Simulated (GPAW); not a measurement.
Write an ASE script for GPAW 26.7.0 that does the following.

| Property | Result |
| --- | --- |
| Task | Fermi surface |
| Functional | revPBE |
| Potentials or basis | the program's PAW data sets (release 1.2.1) made for this functional |
| Cutoff | 510 eV |
| Basis | pw |
| k mesh | 5 × 5 × 5 |
| Occupations | fermi-dirac, width 0.01 eV |
| Spin | no spin polarisation |
| Maxiter | 150 |
| Fermi k mesh | 8 × 8 × 8 |

The structure of ZrS lies in ZrS.cif:

```cif
data_ZrS
_cell_length_a 5.25000000
_cell_length_b 5.25000000
_cell_length_c 5.25000000
_cell_angle_alpha 90.00000000
_cell_angle_beta 90.00000000
_cell_angle_gamma 90.00000000
_space_group_name_H-M_alt 'Fm-3m'
_space_group_name_Hall '-F 4 2 3'
_space_group_IT_number 225
loop_
_space_group_symop_operation_xyz
'x,y,z'
'-x,-y,-z'
'-y,x,z'
'y,-x,-z'
'-x,-y,z'
'x,y,-z'
'y,-x,z'
'-y,x,-z'
'x,-y,-z'
'-x,y,z'
'-y,-x,-z'
'y,x,z'
'-x,y,-z'
'x,-y,z'
'y,x,-z'
'-y,-x,z'
'z,x,y'
'-z,-x,-y'
'z,-y,x'
'-z,y,-x'
'z,-x,-y'
'-z,x,y'
'z,y,-x'
'-z,-y,x'
'-z,x,-y'
'z,-x,y'
'-z,-y,-x'
'z,y,x'
'-z,-x,y'
'z,x,-y'
'-z,y,x'
'z,-y,-x'
'y,z,x'
'-y,-z,-x'
'x,z,-y'
'-x,-z,y'
'-y,z,-x'
'y,-z,x'
'-x,z,y'
'x,-z,-y'
'-y,-z,x'
'y,z,-x'
'-x,-z,-y'
'x,z,y'
'y,-z,-x'
'-y,z,x'
'x,-z,y'
'-x,z,-y'
'x,y+1/2,z+1/2'
'-x,-y+1/2,-z+1/2'
'-y,x+1/2,z+1/2'
'y,-x+1/2,-z+1/2'
'-x,-y+1/2,z+1/2'
'x,y+1/2,-z+1/2'
'y,-x+1/2,z+1/2'
'-y,x+1/2,-z+1/2'
'x,-y+1/2,-z+1/2'
'-x,y+1/2,z+1/2'
'-y,-x+1/2,-z+1/2'
'y,x+1/2,z+1/2'
'-x,y+1/2,-z+1/2'
'x,-y+1/2,z+1/2'
'y,x+1/2,-z+1/2'
'-y,-x+1/2,z+1/2'
'z,x+1/2,y+1/2'
'-z,-x+1/2,-y+1/2'
'z,-y+1/2,x+1/2'
'-z,y+1/2,-x+1/2'
'z,-x+1/2,-y+1/2'
'-z,x+1/2,y+1/2'
'z,y+1/2,-x+1/2'
'-z,-y+1/2,x+1/2'
'-z,x+1/2,-y+1/2'
'z,-x+1/2,y+1/2'
'-z,-y+1/2,-x+1/2'
'z,y+1/2,x+1/2'
'-z,-x+1/2,y+1/2'
'z,x+1/2,-y+1/2'
'-z,y+1/2,x+1/2'
'z,-y+1/2,-x+1/2'
'y,z+1/2,x+1/2'
'-y,-z+1/2,-x+1/2'
'x,z+1/2,-y+1/2'
'-x,-z+1/2,y+1/2'
'-y,z+1/2,-x+1/2'
'y,-z+1/2,x+1/2'
'-x,z+1/2,y+1/2'
'x,-z+1/2,-y+1/2'
'-y,-z+1/2,x+1/2'
'y,z+1/2,-x+1/2'
'-x,-z+1/2,-y+1/2'
'x,z+1/2,y+1/2'
'y,-z+1/2,-x+1/2'
'-y,z+1/2,x+1/2'
'x,-z+1/2,y+1/2'
'-x,z+1/2,-y+1/2'
'x+1/2,y,z+1/2'
'-x+1/2,-y,-z+1/2'
'-y+1/2,x,z+1/2'
'y+1/2,-x,-z+1/2'
'-x+1/2,-y,z+1/2'
'x+1/2,y,-z+1/2'
'y+1/2,-x,z+1/2'
'-y+1/2,x,-z+1/2'
'x+1/2,-y,-z+1/2'
'-x+1/2,y,z+1/2'
'-y+1/2,-x,-z+1/2'
'y+1/2,x,z+1/2'
'-x+1/2,y,-z+1/2'
'x+1/2,-y,z+1/2'
'y+1/2,x,-z+1/2'
'-y+1/2,-x,z+1/2'
'z+1/2,x,y+1/2'
'-z+1/2,-x,-y+1/2'
'z+1/2,-y,x+1/2'
'-z+1/2,y,-x+1/2'
'z+1/2,-x,-y+1/2'
'-z+1/2,x,y+1/2'
'z+1/2,y,-x+1/2'
'-z+1/2,-y,x+1/2'
'-z+1/2,x,-y+1/2'
'z+1/2,-x,y+1/2'
'-z+1/2,-y,-x+1/2'
'z+1/2,y,x+1/2'
'-z+1/2,-x,y+1/2'
'z+1/2,x,-y+1/2'
'-z+1/2,y,x+1/2'
'z+1/2,-y,-x+1/2'
'y+1/2,z,x+1/2'
'-y+1/2,-z,-x+1/2'
'x+1/2,z,-y+1/2'
'-x+1/2,-z,y+1/2'
'-y+1/2,z,-x+1/2'
'y+1/2,-z,x+1/2'
'-x+1/2,z,y+1/2'
'x+1/2,-z,-y+1/2'
'-y+1/2,-z,x+1/2'
'y+1/2,z,-x+1/2'
'-x+1/2,-z,-y+1/2'
'x+1/2,z,y+1/2'
'y+1/2,-z,-x+1/2'
'-y+1/2,z,x+1/2'
'x+1/2,-z,y+1/2'
'-x+1/2,z,-y+1/2'
'x+1/2,y+1/2,z'
'-x+1/2,-y+1/2,-z'
'-y+1/2,x+1/2,z'
'y+1/2,-x+1/2,-z'
'-x+1/2,-y+1/2,z'
'x+1/2,y+1/2,-z'
'y+1/2,-x+1/2,z'
'-y+1/2,x+1/2,-z'
'x+1/2,-y+1/2,-z'
'-x+1/2,y+1/2,z'
'-y+1/2,-x+1/2,-z'
'y+1/2,x+1/2,z'
'-x+1/2,y+1/2,-z'
'x+1/2,-y+1/2,z'
'y+1/2,x+1/2,-z'
'-y+1/2,-x+1/2,z'
'z+1/2,x+1/2,y'
'-z+1/2,-x+1/2,-y'
'z+1/2,-y+1/2,x'
'-z+1/2,y+1/2,-x'
'z+1/2,-x+1/2,-y'
'-z+1/2,x+1/2,y'
'z+1/2,y+1/2,-x'
'-z+1/2,-y+1/2,x'
'-z+1/2,x+1/2,-y'
'z+1/2,-x+1/2,y'
'-z+1/2,-y+1/2,-x'
'z+1/2,y+1/2,x'
'-z+1/2,-x+1/2,y'
'z+1/2,x+1/2,-y'
'-z+1/2,y+1/2,x'
'z+1/2,-y+1/2,-x'
'y+1/2,z+1/2,x'
'-y+1/2,-z+1/2,-x'
'x+1/2,z+1/2,-y'
'-x+1/2,-z+1/2,y'
'-y+1/2,z+1/2,-x'
'y+1/2,-z+1/2,x'
'-x+1/2,z+1/2,y'
'x+1/2,-z+1/2,-y'
'-y+1/2,-z+1/2,x'
'y+1/2,z+1/2,-x'
'-x+1/2,-z+1/2,-y'
'x+1/2,z+1/2,y'
'y+1/2,-z+1/2,-x'
'-y+1/2,z+1/2,x'
'x+1/2,-z+1/2,y'
'-x+1/2,z+1/2,-y'
loop_
_atom_site_label
_atom_site_type_symbol
_atom_site_symmetry_multiplicity
_atom_site_Wyckoff_symbol
_atom_site_fract_x
_atom_site_fract_y
_atom_site_fract_z
_atom_site_occupancy
Zr1 Zr 4 a 0.0000000000 0.0000000000 0.0000000000 1
S1 S 4 b 0.5000000000 0.0000000000 0.0000000000 1
```

The input as run:

run.py

```python
import json
import numpy as np
import spglib
from ase import Atoms
from ase.dft.bandgap import bandgap
from ase.io import read, write
from ase.units import GPa
from gpaw import GPAW, PW

atoms = read('ZrS.cif')
cell, positions, numbers = spglib.find_primitive(
    (atoms.cell[:], atoms.get_scaled_positions(), atoms.numbers), symprec=1e-4)
atoms = Atoms(numbers, cell=cell, scaled_positions=positions, pbc=True)

calc = GPAW(mode=PW(510),
            xc='revPBE',
            kpts={'size': (5, 5, 5), 'gamma': True},
            occupations={'name': 'fermi-dirac', 'width': 0.01},
            nbands=19,
            convergence={'density': 1e-05, 'energy': 1e-05},
            maxiter=150,
            txt='gpaw.txt')
atoms.calc = calc
energy = atoms.get_potential_energy()
forces = atoms.get_forces()
stress = atoms.get_stress()
calc.write('gs.gpw')
write('result.traj', atoms)
print(f'Energy: {energy:.6f} eV')
print('Forces (eV/A):')
print(forces.round(4))
print('Stress (GPa):', (stress / GPa).round(3))
print('Fermi level:', round(calc.get_fermi_level(), 4), 'eV')
print(f'Gap: {bandgap(calc)[0]:.4f} eV, direct: {bandgap(calc, direct=True)[0]:.4f} eV')

size = (8, 8, 8)
dense = calc.fixed_density(kpts={'size': size, 'gamma': True}, update_fermi_level=True,
                           convergence={'bands': 'CBM+2.0', 'eigenstates': 1e-7}, txt='dense.txt')
ef = dense.get_fermi_level()
index = np.round(dense.get_bz_k_points() * size).astype(int) % size
recip = 2 * np.pi * atoms.cell.reciprocal()
sheets = []
for s, e_kn in enumerate(dense.eigenvalues()):
    for n in range(e_kn.shape[1] - 2):
        if e_kn[:, n].min() < ef < e_kn[:, n].max():
            e = np.empty(size)
            e[tuple(index.T)] = e_kn[dense.get_bz_to_ibz_map(), n] - ef
            de = np.array([(np.roll(e, -1, c) - np.roll(e, 1, c)) * size[c] / 2 for c in range(3)])
            v = np.linalg.norm(np.einsum('vc,cxyz->vxyz', np.linalg.inv(recip), de), axis=0)
            w = np.exp(-(e / 0.1)**2) / (0.1 * np.pi**0.5)
            sheets.append({'spin': s, 'band': n, 'filled': (e < 0).mean(), 'dos': w.mean(), 'bottom': e.min(), 'top': e.max(),
                           'velocity': (w * v).sum() / w.sum() * 1.519267e5, 'slice': e[:, :, 0].round(3).tolist()})
            print(f'spin {s} band {n}: filled share {sheets[-1]["filled"]:.3f}, from {e.min():.3f} to {e.max():.3f} eV,',
                  f'{w.mean():.3f} states/eV, mean velocity {sheets[-1]["velocity"]:.3e} m/s')
print('Fermi level on the dense mesh:', round(ef, 4), 'eV,', len(sheets), 'sheets')
json.dump({'ef': ef, 'sheets': sheets}, open('fermi.json', 'w'))
```

Potentials or basis: the program's PAW data sets (release 1.2.1) made for this functional, pw.

Command:

```bash
$ OMP_NUM_THREADS=1 python run.py
```

It gave:

```
Pressure               : -1.1 GPa
Band gap on the k mesh : none (metal or under the smearing width)
```

Caveat: the k mesh is coarse (spacing up to 0.41 Å⁻¹), so the values aren't converged; the cutoff is short for stress and forces, so pressures can be off by a GPa or more.

Wall time 11 s on 1 thread of Arm Neoverse V1 (shared host), peak memory 0.17 GiB.
